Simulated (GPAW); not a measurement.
Zn:

```
Zn
1.0
     2.67000    0.00000    0.00000
    -1.33500    2.31229    0.00000
     0.00000    0.00000    4.96600
Zn
2
Direct
  0.66667 0.33333 0.75000
  0.33333 0.66667 0.25000
```

```yaml
Program: GPAW 26.7.0
Task: relaxation of cell and atoms
Functional: AM05
Dispersion: D4
Potentials_or_basis: PAW data sets generated in the run's folder for this functional
Cutoff: 600 eV
Basis: pw
k_mesh: 8 × 8 × 4
Occupations: fermi-dirac, width 0.05 eV
Spin: no spin polarisation
```

At the start: pressure -7.6 GPa; volume 15.33 Å³/atom.

Problem. How do energy, volume and symmetry change on relaxing?

Solution. Over 15 steps the energy falls by 79.5 meV/atom and the volume is 13.58 Å³/atom (-11.4 %); space group P6_3/mmc (No. 194, to 0.05 Å).

Step by step:
| step | energy change (eV) | largest force (eV/Å) | pressure (GPa) | volume (Å³) |
| --- | --- | --- | --- | --- |
| 1 | 0.0000 | 0.0001 | -7.65 | 30.66 |
| 2 | -0.0226 | 0.0000 | -6.79 | 30.18 |
| 3 | -0.0918 | 0.0001 | 4.09 | 26.45 |
| 4 | -0.1036 | 0.0001 | 0.97 | 27.22 |
| 5 | -0.1105 | 0.0000 | 0.14 | 27.34 |
| 6 | 0.0195 | 0.0005 | -8.34 | 30.50 |
| 7 | -0.1417 | 0.0002 | -4.19 | 28.40 |
| 8 | -0.1406 | 0.0001 | -2.96 | 28.02 |
| 9 | -0.1436 | 0.0001 | -3.54 | 28.20 |
| 10 | -0.1444 | 0.0002 | -3.62 | 28.22 |
| 11 | -0.1473 | 0.0003 | -3.50 | 28.17 |
| 12 | -0.1522 | 0.0006 | -2.72 | 27.93 |
| 13 | -0.1568 | 0.0009 | -1.23 | 27.50 |
| 14 | -0.1587 | 0.0010 | -0.13 | 27.20 |
| 15 | -0.1589 | 0.0008 | 0.05 | 27.15 |

Final structure:
```cif
data_structure
_symmetry_space_group_name_H-M 'P 1'
_symmetry_Int_Tables_number 1
_cell_length_a 2.6620
_cell_length_b 2.6620
_cell_length_c 4.4242
_cell_angle_alpha 90.000
_cell_angle_beta 90.000
_cell_angle_gamma 120.000
_cell_volume 27.15
loop_
_atom_site_label
_atom_site_type_symbol
_atom_site_fract_x
_atom_site_fract_y
_atom_site_fract_z
_atom_site_occupancy
Zn1 Zn 0.66667 0.33333 0.75002 1
Zn2 Zn 0.33333 0.66667 0.24998 1
```

Caveat: the real-space grid changes only in steps as the cell moves; the volume moved by -11 % from the deposited cell, more than functionals usually miss; pairwise dispersion overbinds metals, which lowers pressure and volume.

Time and hardware: the AM05+D4 cell relaxation behind this (2 atoms in its input) took 2.5 min of wall time on one thread of Arm Neoverse V2. The host was shared with other jobs, which can slow a run.
